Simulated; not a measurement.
Ti2AlC (P6_3/mmc), an elastic constant from a strain scan

Method: DFT r2SCAN, scalar-relativistic, plane waves, PAW. The runs took a 500 eV cutoff, a Γ-centred 12×12×4 mesh and Gaussian smearing (0.15 eV). No spin polarisation. Energies are free energies at this smearing, counted from the undisturbed cell; pressure is positive in compression.

Zero of the scan (relaxed at this level; it needn't be the usual structure):

```xyz
8
Lattice="3.0547 0.0000 0.0000 -1.5274 2.6455 0.0000 0.0000 0.0000 13.7182" Properties=species:S:1:pos:R:3 pbc="T T T"
Ti    0.0000    1.7637    1.1449
Ti    1.5274    0.8818    8.0040
Ti    1.5274    0.8818   12.5734
Ti    0.0000    1.7637    5.7142
Al    0.0000    1.7637   10.2887
Al    1.5274    0.8818    3.4296
C     0.0000    0.0000    0.0000
C     0.0000    0.0000    6.8591
```

The cell is strained by ε times the Voigt pattern (0, 0, 0, 1, 0, 0) (xx, yy, zz, yz, xz, xy; engineering shear) with fractional coordinates fixed. The cell holds 8 atoms in V0 = 110.86 Å³. The stress column is τ = (1/V0) dE/dε, got from the stress tensor σ (compression positive) at each point as −det(1 + εP) σ : P(1 + εP)⁻¹, with P the pattern as a tensor.

```
      ε  ΔE (meV/atom)  τ (GPa)
-0.0525         18.424   -8.126
-0.0450         13.531   -6.960
-0.0375          9.393   -5.797
-0.0300          6.010   -4.635
-0.0150          1.502   -2.316
 0.0000          0.000    0.000
 0.0150          1.502    2.316
 0.0300          6.010    4.635
 0.0375          9.393    5.797
 0.0450         13.531    6.960
 0.0525         18.424    8.126
 0.0600              ?        ?
```

**Question.** Which combination of elastic constants does this scan measure, and how large is it?

**Answer.** For small ε, τ = τ0 + Kε with K = pᵀCp, which for this pattern is C44 in the Cartesian frame shown. The parabola through τ at ε = -0.0150, 0 and 0.0150 has slope K = 154 GPa at zero. The energies per cell, E = NΔE, of the same two points give K = 2[E(ε₊)/ε₊ − E(ε₋)/ε₋]/[(ε₊ − ε₋)V0] = 154 GPa, in agreement. These are clamped-ion values.

**Question.** Predict the withheld row at ε = 0.0600 from the harmonic law, and compare.

**Answer.** ΔE = V0(τ0 ε + Kε²/2)/N = 24.037 meV/atom and τ = 9.26 GPa. The calculation gives 24.074 meV/atom and 9.29 GPa, a miss of 0.2 % of the harmonic energy, so the harmonic law still holds here.

Forces appear on the atoms along this scan, and letting them relax would lower the energy and soften the response. In a metal these slopes depend on the k mesh and the smearing.

Timing: 7 of the runs behind this (r2SCAN single point; inputs of 8 atoms) took 18 to 51 s of wall time each (median 45 s), on 2 threads of AMD EPYC 7R43 (Zen 3) or Arm Neoverse V2. Launch command: `dft run input.yaml --threads 2 --pin off --max-ram 5120MiB --backend cpu --events-out ev --progress --plain --runs-dir out`. The hosts were shared with other jobs. The program was a development build.
